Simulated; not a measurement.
Crystal: FePt (Tetraferroplatinum).

```
Pt Fe
1.0
     2.72350    0.00000    0.00000
     0.00000    2.72350    0.00000
     0.00000    0.00000    3.72000
Pt Fe
1 1
Direct
  0.50000 0.50000 0.50000
  0.00000 0.00000 0.00000
```

Base run:

- Program: an electronic-structure code
- Functional: PBE
- Potentials or basis: all-electron LAPW, scalar-relativistic
- Cutoff: 282 eV (chosen from the basis error)
- Basis error allowed: 0.001 eV/atom
- k mesh: 10 × 10 × 7
- Occupations: fermi-dirac, width 0.05 eV
- Spin: collinear spin, ferromagnetic start
- Starting moments: [0.0, 3.0] μB

Its results: pressure 3.4 GPa; net moment 3.28 μB per cell; site moments Pt +0.38; Fe +2.97 μB.

After a change of settings the same cell gave: pressure -6.0 GPa; net moment 3.28 μB per cell; site moments Pt +0.37; Fe +2.96 μB. Which change was it?
A. functional from PBE to PBEsol
B. functional from PBE to LDA
C. functional from PBE to r2SCAN

A.

PBEsol binds more tightly than PBE, so the same cell stands under less pressure.

Wall time of the runs with 2 atoms in the input: PBE band structure, 54 s; LDA band structure, 56 s; PBEsol band structure, 58 s; r2SCAN band structure, 1.8 min. They ran on 2 threads of Arm Neoverse V1. Each time covers all that its run computed. The hosts were shared, and the program was a development build.
